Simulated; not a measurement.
# Al₂O₃: how the energy converges with the cutoff

Al₂O₃, R3m, a = 3.002 Å, c = 17.300 Å. This isn't the usual stable structure of the compound. The program: LDA, PAW, cutoff varied, Γ-centred 12×12×12 mesh on 5 atoms, Gaussian smearing 0.02 eV; no spin polarisation. Single points at one geometry, the cutoff alone changed; ΔE is the energy at zero smearing over the run at 850 eV. The runs up to 380 eV lie under the cutoff recommended for these PAW datasets.

| cutoff (eV) | ΔE (meV/atom) |
| --- | --- |
| 150 | 12558.87 |
| 200 | 4266.29 |
| 250 | 1193.85 |
| 300 | 306.33 |
| 350 | 71.17 |
| 380 | 26.16 |
| 420 | ? |
| 460 | 1.33 |
| 520 | 0.64 |
| 600 | 0.47 |
| 700 | 0.37 |

Assume ΔE falls exponentially with the cutoff, fit y = ln ΔE against x, the cutoff in eV, to the other rows, and predict the missing value.

y = 9.438, 8.358, 7.085, 5.725, 4.265, 3.264, 0.285, -0.446, -0.755, -0.994. Means x = 391.0, y = 3.6225; Σ(Δx)² = 285090, ΣΔxΔy = -6104; the slope is their ratio. y = 11.99 − 0.02141 x, a factor of ten per 108 eV. At 420 eV this gives ΔE = 20.04 meV/atom. The run gave 5.76, a ratio of 3.48. Between neighbouring rows the decay runs from a factor of ten per 61 eV to one per 962 eV, so one exponential is only a rough guide. The fast fall gives way to a slow tail.

Run times: 12 of the runs behind this (LDA single point; inputs of 5 atoms) took 2.4 to 40 s of wall time each (median 6.1 s), on one thread of Intel Xeon 6975P-C (Granite Rapids) or Intel Xeon at 2.5 GHz (Skylake/Cascade Lake). The hosts were shared, and the program was a development build.
